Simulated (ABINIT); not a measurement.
Here is an ABINIT 10.8.3 (patched build) calculation.

Contents of run.abi:

```
# Pseudopotentials
pp_dirpath "./"
pseudos "As.upf, Al.upf"

# Structure
acell 3*1.0
rprim
     0.0000000000     5.3486808231     5.3486808231
     5.3486808231     0.0000000000     5.3486808231
     5.3486808231     5.3486808231     0.0000000000
ntypat 2
znucl 33 13
natom 2
typat 1 2
chkprim 0
chksymtnons 0
tolsym 1.0e-6
xred
            3/4            3/4            3/4
            0.0            0.0            0.0

# Plane-wave basis
ecut 42.0
ecutsm 0.5

# k points
kptopt 1
ngkpt 6 6 6
nshiftk 1
shiftk 0.0 0.0 0.0

# Exchange and correlation
ixc -116133

# Bands and occupations
nband 13
occopt 3
tsmear 0.05 eV

# SCF cycle
nstep 80
tolvrs 1.0e-12

# Output
iomode 3
prteig 0
prtebands 0
prtwf 0
prtden 0

# Relaxation
ionmov 2
optcell 2
ntime 50
tolmxf 2.0e-5
dilatmx 1.08
```

Potentials or basis: PseudoDojo NC SR PBEsol v0.4.1 standard.

Launch:

```bash
$ abinit run.abi > log 2>&1
```

Task: Predict the relaxed cell.

Result: a = 4.013 Å, b = 4.013 Å, c = 4.013 Å, α = 60.00°, β = 60.00°, γ = 60.00°.

Task: Predict the space group after relaxing (to 0.05 Å).

Result: F-43m (No. 216).

Task: What does it give for the band gap on the k mesh?

Result: 1.33 eV, indirect (least direct gap 1.89 eV).

Task: Estimate the relaxed volume.

Result: 22.84 Å³/atom.

Final structure:
```cif
data_structure
_symmetry_space_group_name_H-M 'P 1'
_symmetry_Int_Tables_number 1
_cell_length_a 4.0126
_cell_length_b 4.0126
_cell_length_c 4.0126
_cell_angle_alpha 60.000
_cell_angle_beta 60.000
_cell_angle_gamma 60.000
_cell_volume 45.68
loop_
_atom_site_label
_atom_site_type_symbol
_atom_site_fract_x
_atom_site_fract_y
_atom_site_fract_z
_atom_site_occupancy
As1 As 0.75000 0.75000 0.75000 1
Al1 Al 0.00000 0.00000 0.00000 1
```

A k mesh can miss the band edges. Zero-point motion and thermal expansion aren't in these numbers.

Timing: the PBEsol cell relaxation behind this (2 atoms in its input) took 99 s (wall time) on one thread of Arm Neoverse V1. The host was shared with other jobs.
